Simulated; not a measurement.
What does this script print? It uses the DFT code, driven from Python.

Input file `biwo4.cif`:
```cif
data_BiWO4
_cell_length_a 6.908397
_cell_length_b 6.908397
_cell_length_c 6.908397
_cell_angle_alpha 133.93667
_cell_angle_beta 133.93667
_cell_angle_gamma 67.18695
_symmetry_space_group_name_H-M 'P 1'
_symmetry_Int_Tables_number 1
loop_
_symmetry_equiv_pos_as_xyz
'x, y, z'
loop_
_atom_site_label
_atom_site_type_symbol
_atom_site_fract_x
_atom_site_fract_y
_atom_site_fract_z
Bi1 Bi    0.250000    0.750000    0.500000
Bi2 Bi    0.500000    0.500000    0.000000
W3 W    0.750000    0.250000    0.500000
W4 W    0.000000    0.000000    0.000000
O5 O    0.255927    0.333762    0.425357
O6 O    0.908405    0.830570    0.574643
O7 O    0.666238    0.091595    0.922165
O8 O    0.169430    0.744073    0.077835
O9 O    0.580570    0.505927    0.422165
O10 O    0.083762    0.158405    0.577835
O11 O    0.494073    0.916238    0.074643
O12 O    0.841595    0.419430    0.925357
```

`biwo4_convert.py`
```python
"""Write the input file for BiWO4 without running it."""

import dft
from ase.io import read

atoms = read("biwo4.cif")
xtal = dft.Crystal.from_ase(atoms)

calc = (
    xtal.calculation()
    .basis(420)
    .functional("pbesol")
    .kpoints(density=2.5)
    .occupations("Fixed")
    .pseudopotentials("paw")
)
print(calc.to_yaml(atoms="all"))
```

`python biwo4_convert.py` gives:
```text
crystal:
  lattice:
    - [6.908397, 0.0, 0.0]
    - [2.678561991834219, 6.3679867121021925, 0.0]
    - [-4.793480015868748, -3.1839937014207944, 3.8223922556938943]
  atoms:
    - { symbol: Bi, position: [0.25, 0.7499999999999999, 0.5] }
    - { symbol: Bi, position: [0.5, 0.5, 0.0] }
    - { symbol: W, position: [0.75, 0.25, 0.5] }
    - { symbol: W, position: [0.0, 0.0, 0.0] }
    - { symbol: O, position: [0.255927, 0.33376199999999995, 0.425357] }
    - { symbol: O, position: [0.9084050000000001, 0.8305699999999999, 0.574643] }
    - { symbol: O, position: [0.666238, 0.09159500000000008, 0.9221650000000001] }
    - { symbol: O, position: [0.16943, 0.744073, 0.077835] }
    - { symbol: O, position: [0.5805700000000001, 0.505927, 0.42216500000000007] }
    - { symbol: O, position: [0.08376199999999998, 0.15840499999999996, 0.577835] }
    - { symbol: O, position: [0.494073, 0.9162380000000001, 0.07464300000000001] }
    - { symbol: O, position: [0.8415949999999999, 0.41943, 0.925357] }
basis:
  ecutwfc: 420.0
kpoints:
  mp_grid:
    kspacing: 0.4
hamiltonian:
  xc: pbesol
  pseudopotentials:
    kind: paw
scf:
  occupations:
    method: fixed
```

The input is only written out: it wasn't run, and its settings aren't tested. The structure comes from a database and needn't be a stable phase.

The run behind this (12 atoms in its input) took 1.2 s of wall time on one thread of Intel Xeon Platinum 8175M (Skylake/Cascade Lake). The host was shared, and the program was a development build.
